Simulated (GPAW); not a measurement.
Runs of GPAW 26.7.0 on Zr. Symmetry: P6_3/mmc, No. 194, hexagonal system. The conventional cell has a = 3.232 Å, b = 3.232 Å, c = 5.147 Å, α = 90.00°, β = 90.00°, γ = 120.00°. Around Zr (site symmetry -6m2) lie 12 Zr at 3.18 to 3.23 Å. 

```tsv
task	level	potentials or basis	spin	cell	k mesh	smearing	optimizer	fmax	max steps	convergence	band path	gap on the mesh (eV)	pressure (GPa)	relaxed volume (Å³/atom)
single point	PBE	GPAW PAW data sets (gpaw-data 1.2.1), pw	off	as given	9 × 9 × 5	gaussian 0.012 eV	-	-	-	-	-	none	0.2	-
relaxation of cell and atoms	RPBE+D4	the program's PAW data sets (release 1.2.1) made for this functional, pw	off	relaxed	9 × 9 × 5	fermi-dirac 0.05 eV	BFGS	0.02 eV/Å	100	density=1e-05 forces=0.0001	-	none	0.0	23.31
relaxation of cell and atoms	revPBE+D3(BJ)	the program's PAW data sets (release 1.2.1) made for this functional, pw	off	relaxed	9 × 9 × 5	fermi-dirac 0.05 eV	LBFGS	0.01 eV/Å	60	density=1e-05 forces=0.0001	-	none	0.0	(a)
band structure	r2SCAN	GPAW PAW data sets (gpaw-data 1.2.1), pw	off	as given	9 × 9 × 5	fermi-dirac 0.05 eV	-	-	-	-	GMKGALHA,LM,KH	-	0.7	-
relaxation of cell and atoms	BLYP	PAW data sets generated in the run's folder for this functional, pw	off	relaxed	9 × 9 × 5	fermi-dirac 0.05 eV	LBFGS	0.02 eV/Å	60	density=1e-05 forces=0.0001	-	none	-0.1	24.08
band structure	r2SCAN	GPAW PAW data sets (gpaw-data 1.2.1), pw	SOC, no magnetisation	as given	7 × 7 × 4	fermi-dirac 0.05 eV	-	-	-	-	GMKGALHA,LM,KH	-	(b)	-
single point	PBE	GPAW PAW data sets (gpaw-data 1.2.1), pw	off	as given	9 × 9 × 5	gaussian 0.013 eV	-	-	-	-	-	none	0.2	-
```

Alike in all rows: cutoff (eV) 600.

Problem. Fill in the values left out.

Solution. (a) 22.03; (b) 0.8.

Caveats: the real-space grid changes only in steps as the cell moves (some runs); pairwise dispersion overbinds metals, which lowers pressure and volume (some runs); the PAW data sets were made with another functional, which shifts forces and pressure a little (some runs); spin-orbit coupling was added after a scalar SCF, so levels and gaps hold it while energy, forces, pressure and moments don't (some runs); this program's spin-orbit splittings come out too wide for heavy elements (some runs).

A k mesh can miss the band edges, and rows without SOC leave out spin-orbit coupling on Zr.

A gap of «none» marks a metal or a gap under the smearing width.

Wall times with 2 atoms in the input: PBE single point (2 runs), 27 s each; RPBE+D4 cell relaxation, 2 min; r2SCAN band structure (2 runs), 2.7 to 2.9 min each; revPBE+D3(BJ) cell relaxation, 3 min; BLYP cell relaxation, 3.4 min. They ran on one thread of Arm Neoverse V1. This isn't a like-for-like benchmark. The hosts were shared, so the times are rough.
